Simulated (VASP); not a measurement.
# AlP (F-43m) in VASP: notebook

The runs below take AlP through single point, with PBEsol.

Program: VASP 6.6.1. These are calculated values, not measurements. Logs are shortened: lines on timing, memory, paths and dates and some standing lists are left out, and cuts for length are marked.

## (1) The undisturbed crystal

It takes space group F-43m (No. 216, cubic). Conventional cell: a = 5.451 Å, b = 5.451 Å, c = 5.451 Å, α = 90.00°, β = 90.00°, γ = 90.00°. P (site symmetry -43m) has 4 Al at 2.36 Å as nearest neighbours. Al (site symmetry -43m) has 4 P at 2.36 Å as nearest neighbours.

## (2) Single point, PBEsol (grid = ENCUT=500 dk=0.45 cell=2x2x1 ISMEAR=0 SIGMA=0.05 LREAL=Auto EDIFF=1e-06)

Contents of INCAR:

```
SYSTEM = AlP
PREC = Accurate
ENCUT = 500
EDIFF = 1E-6
ISMEAR = 0
SIGMA = 0.05
LREAL = Auto
LASPH = .TRUE.
NELM = 120
ALGO = Fast
ISIF = 2
LWAVE = .FALSE.
LCHARG = .FALSE.
GGA = PS
NBANDS = 24
```

Contents of KPOINTS:

```
Automatic mesh
0
G
  5 5 5
  0 0 0
```

Contents of POSCAR:

```
AlP
1.0
    0.0000000000      5.4510000000      5.4510000000
    5.4510000000      0.0000000000      5.4510000000
    2.7255000000      2.7255000000      0.0000000000
Al P
4 4
Direct
    0.3750000000      0.3750000000      0.7500000000
    0.0000000000      0.0000000000      0.0000000000
    0.5000000000      0.0000000000      0.0000000000
    0.5000000000      0.5000000000      0.0000000000
    0.3750000000      0.8750000000      0.7500000000
    0.8750000000      0.3750000000      0.7500000000
    0.8750000000      0.8750000000      0.7500000000
    0.0000000000      0.5000000000      0.0000000000
```

Potentials or basis: VASP PAW PBE potentials, release 64 (Al, P).

The run is started by

```bash
$ cat potpaw_PBE.64/Al/POTCAR potpaw_PBE.64/P/POTCAR > POTCAR
$ mpirun -np 1 vasp_std > vasp.out
```

OUTCAR:

```text
SYSTEM = AlP
   PREC = Accurate
   ENCUT = 500
   EDIFF = 1E-6
   ISMEAR = 0
   LREAL = Auto
   LASPH = .TRUE.
   NELM = 120
   ISIF = 2
   GGA = PS

 Found     39 irreducible k-points:

 Following reciprocal coordinates:
            Coordinates               Weight
  0.000000  0.000000  0.000000      1.000000
  0.200000  0.000000  0.000000      2.000000
  0.000000 -0.200000  0.000000      2.000000
  0.400000  0.000000  0.000000      2.000000
  0.000000 -0.400000  0.000000      2.000000
  0.200000  0.200000  0.000000      2.000000
   k-points           NKPTS =     39   k-points in BZ     NKDIM =     39   number of bands    NBANDS=     24
   number of dos      NEDOS =    301   number of ions     NIONS =      8
   total plane-waves  NPLWV =  87808
   dimension x,y,z NGX =    56 NGY =   56 NGZ =   28
   dimension x,y,z NGXF=   112 NGYF=  112 NGZF=   56
   ions per type =               4   4
   NGX,Y,Z   is equivalent  to a cutoff of  12.08, 12.08, 12.08 a.u.
   NGXF,Y,Z  is equivalent  to a cutoff of  24.15, 24.15, 24.15 a.u.
 SYSTEM =  AlP
   PREC   = accura    normal or accurate (medium, high low for compatibility)
   ISTART =      0    job   : 0-new  1-cont  2-samecut
   ICHARG =      2    charge: 1-file 2-atom 10-const
   ISPIN  =      1    spin polarized calculation?
   LNONCOLLINEAR =      F non collinear calculations
   LSORBIT =      F    spin-orbit coupling
   LASPH  =      T    aspherical Exc in radial PAW
   ENCUT  =  500.0 eV  36.75 Ry    6.06 a.u.  14.06 14.06  7.03*2*pi/ulx,y,z
   NELM   =    120;   NELMIN=  2; NELMDL= -5     # of ELM steps
   EDIFF  = 0.1E-05   stopping-criterion for ELM
   LREAL  =      T    real-space projection
   EDIFFG = 0.1E-04   stopping-criterion for IOM
   NSW    =      0    number of steps for IOM
   IBRION =     -1    ionic relax: 0-MD 1-quasi-New 2-CG
   NFREE  =      0    steps in history (QN), initial steepest desc. (CG)
   ISIF   =      2    stress and relaxation
   ISYM   =      2    0-nonsym 1-usesym 2-fastsym
   POTIM  = 0.5000    time-step for ionic-motion
   TEBEG  =    0.0;   TEEND  =   0.0 temperature during run
   PSTRESS=    0.0 pullay stress
   NELECT =      32.0000    total number of electrons
   NUPDOWN=      -1.0000    fix difference up-down
   EMIN   =  10.00;   EMAX   =-10.00  energy-range for DOS
   EFERMI =   0.00;   METHOD = LEGACY
   ISMEAR =     0;   SIGMA  =   0.05  broadening in eV -4-tet -1-fermi 0-gaus
   EFERMI_NEDOS =   21; number of points for ismear=-14 and -15
   IALGO  =     68    algorithm
   IMIX   =      4    mixing-type and parameters
     AMIX     =   0.40;   BMIX     =  1.00
     AMIX_MAG =   1.60;   BMIX_MAG =  1.00
  volume/ion in A,a.u.               =      20.25       136.63
  Fermi-wavevector in a.u.,A,eV,Ry     =   0.953488  1.801831 12.369596  0.909140
  Thomas-Fermi vector in A             =   2.082148
   LORBIT       =      0    0 simple, 1 ext, 2 COOP (PROOUT), +10 PAW based schemes
   GGA     = PS    functional components
   LHFCALC =     F    Hartree Fock is set to
   AEXX    =    0.0000 exact exchange contribution
   IVDW    =     0    specifies the selected vdW correction
   LEPSILON=     F    determine dielectric tensor
   LRPA    =     F    only Hartree local field effects (RPA)
 non-spin polarized calculation
 RMM-DIIS sequential band-by-band and
 Gauss-broadening in eV      SIGMA  =   0.05
  energy-cutoff  :      500.00
  volume of cell :      161.97
 maximum number of plane-waves:      4139
   NGX = 29   NGY = 29   NGZ = 15

 number of electron      32.0000000 magnetization

 Free energy of the ion-electron system (eV)
  ---------------------------------------------------
  ext. energy  EPLUGINS =         0.00000000
  ---------------------------------------------------
  free energy    TOTEN  =       -39.38032705 eV

  energy without entropy =      -39.37663971  energy(sigma->0) =      -39.37848338

 E-fermi :   5.5574     XC(G=0):  -9.4412

 val. band max:        5.5482852696   @ k =   0.2000   0.0000   0.2000
 cond. band min:       5.5580651089   @ k =   0.2000   0.2000   0.0000
 fundamental gap:      0.0097798394
 Fermi energy:         5.5574035993

 k-point     1 :       0.0000    0.0000    0.0000
  band No.  band energies     occupation
      1      -8.2167      2.00000
      2      -5.9481      2.00000
      3      -5.1414      2.00000
      4      -3.6878      2.00000
      5      -1.2851      2.00000
      6      -1.1038      2.00000
      7      -0.4968      2.00000
      8       1.0564      2.00000
      9       2.1348      2.00000
     10       2.9338      2.00000
     11       3.1332      2.00000
     12       3.7393      2.00000
     13       4.0452      2.00000
     14       4.1399      2.00000
     15       4.7245      2.00000
     16       5.7782      0.00000
     17       6.3168      0.00000
     18       6.8959      0.00000
     19       7.0449      0.00000
     20       7.1969      0.00000
     21       7.2743      0.00000
     22       7.6405      0.00000
     23       8.5200      0.00000
     24       9.2436      0.00000

 k-point     2 :       0.2000    0.0000    0.0000
  band No.  band energies     occupation
      1      -8.1924      2.00000
      2      -5.9147      2.00000
      3      -5.2727      2.00000
      4      -3.8303      2.00000
      5      -1.2571      2.00000
      6      -0.5443      2.00000
      7      -0.2567      2.00000
      8       1.0701      2.00000
      9       1.8410      2.00000
     10       2.6988      2.00000
     11       3.1837      2.00000
     12       3.2230      2.00000
     13       3.7353      2.00000
     14       4.0076      2.00000
     15       4.5456      2.00000
     16       5.7992      0.00000
     17       6.4753      0.00000
     18       6.4929      0.00000
     19       7.4735      0.00000
     20       7.5669      0.00000
     21       7.7035      0.00000
     22       8.0923      0.00000
     23       8.5486      0.00000
     24       9.1866      0.00000

 k-point     3 :       0.0000   -0.2000    0.0000
  band No.  band energies     occupation
      1      -8.1582      2.00000
      2      -6.1767      2.00000
      3      -5.1389      2.00000
      4      -3.4219      2.00000
      5      -1.5142      2.00000
      6      -1.0129      2.00000
      7       0.0390      2.00000
      8       1.0923      2.00000
      9       1.7172      2.00000
     10       2.3397      2.00000
     11       3.0283      2.00000
     12       3.7531      2.00000
     13       4.1332      2.00000
     14       4.3717      2.00000
     15       4.5397      2.00000
     16       5.5098      1.82146
     17       6.3708      0.00000
     18       7.0313      0.00000
     19       7.1150      0.00000
     20       7.3176      0.00000
     21       7.6988      0.00000
     22       7.7754      0.00000
     23       8.6204      0.00000
     24       9.4102      0.00000

 k-point     4 :       0.4000    0.0000    0.0000
  band No.  band energies     occupation
      1      -8.1511      2.00000
      2      -5.8096      2.00000
      3      -5.5325      2.00000
      4      -4.0080      2.00000
      5      -1.0809      2.00000
      6       0.2402      2.00000
      7       0.5811      2.00000
      8       1.0928      2.00000
      9       1.3982      2.00000
     10       1.9735      2.00000
     11       2.4115      2.00000
     12       2.9750      2.00000
     13       3.3150      2.00000
     14       3.7516      2.00000
     15       4.6460      2.00000
     16       5.6953      0.00010
     17       6.1790      0.00000
     18       6.8761      0.00000
     19       7.7413      0.00000
     20       8.0573      0.00000
     21       8.1424      0.00000
     22       8.3250      0.00000
     23       9.0536      0.00000
     24      10.0804      0.00000

 k-point     5 :       0.0000   -0.4000    0.0000
  band No.  band energies     occupation
      1      -8.0449      2.00000
      2      -6.5051      2.00000
      3      -5.1410      2.00000
      4      -3.0498      2.00000
      5      -1.7356      2.00000
      6      -0.4580      2.00000
      7       0.3349      2.00000
      8       1.0241      2.00000
      9       1.1566      2.00000
     10       2.1183      2.00000
     11       2.8589      2.00000
     12       3.5010      2.00000
     13       4.0212      2.00000
     14       4.1300      2.00000
     15       4.6158      2.00000
     16       4.8766      2.00000
     17       6.8385      0.00000
     18       6.9824      0.00000
     19       7.4448      0.00000
     20       7.4958      0.00000
     21       8.2442      0.00000
     22       8.6636      0.00000
     23       9.0303      0.00000
     24       9.3596      0.00000

 k-point     6 :       0.2000    0.2000    0.0000
  band No.  band energies     occupation
      1      -8.1506      2.00000
      2      -6.0992      2.00000
      3      -5.2681      2.00000
      4      -3.5127      2.00000
      5      -1.6060      2.00000
      6      -0.7859      2.00000
      7       0.3256      2.00000
      8       1.0978      2.00000
      9       1.7705      2.00000
     10       2.5600      2.00000
     11       3.0961      2.00000
     12       3.1428      2.00000
     13       4.0130      2.00000
     14       4.1225      2.00000
     15       4.6555      2.00000
     16       5.5581      0.98507
     17       6.2301      0.00000
     18       6.5431      0.00000
     19       7.2694      0.00000
     20       7.4767      0.00000
     21       7.6622      0.00000
     22       8.1329      0.00000
     23       8.6565      0.00000
     24       9.1818      0.00000

 [... further k-points ...]
[... 5 lines left out ...]
  --------------------------------------------------------------------------------------
  -------------------------------------------------------------------------------------
  Total        3.4523429      3.4523429      4.0472933     -0.2623198     -0.7289976      0.7289977
  in kB       34.1504133     34.1504133     40.0356341     -2.5948547     -7.2112102      7.2112106
  external PRESSURE =      36.1121536 kB  Pullay stress =       0.0000000 kB

 VOLUME and BASIS-vectors are now :
 -----------------------------------------------------------------------------
  energy-cutoff  :      500.00
  volume of cell :      161.97
      direct lattice vectors                 reciprocal lattice vectors
     0.000000000  5.451000000  5.451000000    -0.091726289  0.091726289  0.091726289
     5.451000000  0.000000000  5.451000000     0.091726289 -0.091726289  0.091726289
     2.725500000  2.725500000  0.000000000     0.183452578  0.183452578 -0.183452578

 POSITION                                       TOTAL-FORCE (eV/Angst)
 -----------------------------------------------------------------------------------
      4.08825      4.08825      4.08825         0.618358     -0.618358     -0.836248
      0.00000      0.00000      0.00000        -0.521618      0.521618      0.291298
      0.00000      2.72550      2.72550        -0.569095      0.569095     -1.120866
      2.72550      2.72550      5.45100         0.294080     -0.294080      1.716470
      6.81375      4.08825      6.81375        -0.021343      0.021343     -0.001637
      4.08825      6.81375      6.81375         0.317147     -0.317147      0.908585
      6.81375      6.81375      9.53925        -0.228475      0.228475     -0.610606
      2.72550      0.00000      2.72550         0.110946     -0.110946     -0.346996
 -----------------------------------------------------------------------------------
    total drift:                               -0.000071      0.000072      0.000086

  FREE ENERGIE OF THE ION-ELECTRON SYSTEM (eV)
  ---------------------------------------------------
  free  energy   TOTEN  =       -39.3803270458 eV

  energy  without entropy=      -39.3766397109  energy(sigma->0) =      -39.37848338
```

Run time: 7.2 min. Hardware: 1 thread of Intel Xeon Platinum 8375C at 2.90GHz (Ice Lake), shared host; peak memory 0.3 GiB.

The run converged, but some of its settings lie outside the range that counts as converged, so its numbers aren't taken as properties of the crystal.

What came out:

| Quantity | Value |
| --- | --- |
| Free energy | -39.3803 eV |
| Pressure | 3.6 GPa |
| Largest force | 1.766 eV/Å |
| Band gap on the k mesh | none (metal or under the smearing width) |

Caveat: the k mesh is coarse (spacing up to 0.40 Å⁻¹), so the values aren't converged; the PAW data sets were made with another functional, which shifts forces and pressure a little.

## (3) Single point, PBEsol (grid = ENCUT=600 dk=0.45 cell=2x2x1 ISMEAR=0 SIGMA=0.05 LREAL=Auto EDIFF=1e-06)

INCAR, as its differences from that of step 2:

```diff
@@ -2,3 +2,3 @@
 PREC = Accurate
-ENCUT = 500
+ENCUT = 600
 EDIFF = 1E-6
```

KPOINTS is that of step 2.

POSCAR is that of step 2.

Potentials or basis: VASP PAW PBE potentials, release 64 (Al, P).

The run is started by

```bash
$ cat potpaw_PBE.64/Al/POTCAR potpaw_PBE.64/P/POTCAR > POTCAR
$ mpirun -np 1 vasp_std > vasp.out
```

Run time: 12 min. Hardware: 1 thread of Intel Xeon Platinum 8375C at 2.90GHz (Ice Lake), shared host; peak memory 0.38 GiB.

These settings aren't checked as converged: the numbers below hold their error.

Results:

```yaml
Free_energy: -39.3810 eV
Pressure: 3.7 GPa
Largest_force: 1.766 eV/Å
Band_gap_on_the_k_mesh: none (metal or under the smearing width)
```

Caveat: the k mesh is coarse (spacing up to 0.40 Å⁻¹), so the values aren't converged; the PAW data sets were made with another functional, which shifts forces and pressure a little.

## (4) Single point, PBEsol (grid = ENCUT=350 dk=1.6 cell=2x2x1 ISMEAR=0 SIGMA=0.05 LREAL=Auto EDIFF=1e-06)

Contents of INCAR:

```
SYSTEM = AlP
PREC     = Accurate       ! precision mode
ENCUT    = 350            ! plane-wave cutoff, eV
EDIFF    = 1E-6           ! SCF threshold, eV
ISMEAR   = 0              ! smearing method
SIGMA    = 0.05           ! smearing width, eV
LREAL    = Auto         
LASPH    = .TRUE.         ! aspherical terms in the spheres
NELM     = 120            ! most SCF steps
ALGO     = Fast           ! electronic algorithm
ISIF     = 2              ! what is computed and relaxed
LWAVE    = .FALSE.        ! write WAVECAR
LCHARG   = .FALSE.        ! write CHGCAR
GGA      = PS             ! functional
NBANDS   = 24             ! bands
```

Contents of KPOINTS:

```
Automatic mesh
0
G
  2 2 2
  0 0 0
```

Contents of POSCAR:

```
AlP
1.0
    0.0000000000      5.4510000000      5.4510000000
    5.4510000000      0.0000000000      5.4510000000
    2.7255000000      2.7255000000      0.0000000000
P Al
4 4
Direct
    0.3750000000      0.3750000000      0.7500000000
    0.3750000000      0.8750000000      0.7500000000
    0.8750000000      0.3750000000      0.7500000000
    0.8750000000      0.8750000000      0.7500000000
    0.0000000000      0.0000000000      0.0000000000
    0.0000000000      0.5000000000      0.0000000000
    0.5000000000      0.0000000000      0.0000000000
    0.5000000000      0.5000000000      0.0000000000
```

Potentials or basis: VASP PAW PBE potentials, release 64 (P, Al).

The run is started by

```bash
$ cat potpaw_PBE.64/P/POTCAR potpaw_PBE.64/Al/POTCAR > POTCAR
$ mpirun -np 1 vasp_std > vasp.out
```

It took 14 s on 1 thread of Intel Xeon 6975P-C (Granite Rapids), shared host; peak memory 0.2 GiB.

These settings aren't checked as converged: the numbers below hold their error.

Results:

| Item | Value |
| --- | --- |
| Free energy | -42.3884 eV |
| Pressure | 2.4 GPa |
| Band gap on the k mesh | 1.35 eV |

Caveat: the k mesh is coarse (spacing up to 1.00 Å⁻¹), so the values aren't converged; the result breaks the symmetry of the cell; the PAW data sets were made with another functional, which shifts forces and pressure a little; the run breaks the cell's symmetry a little.

## (5) The reference run

An earlier run on the cell as given: functional PBE; potentials or basis VASP PAW PBE potentials, release 64 (P, Al); cutoff 520 eV; k mesh 8 × 8 × 8; occupations fermi-dirac, width 0.05 eV; no spin polarisation.

* Pressure: 2.6 GPa
* Band gap on the k mesh: 1.57 eV, indirect (least direct gap 3.35 eV)
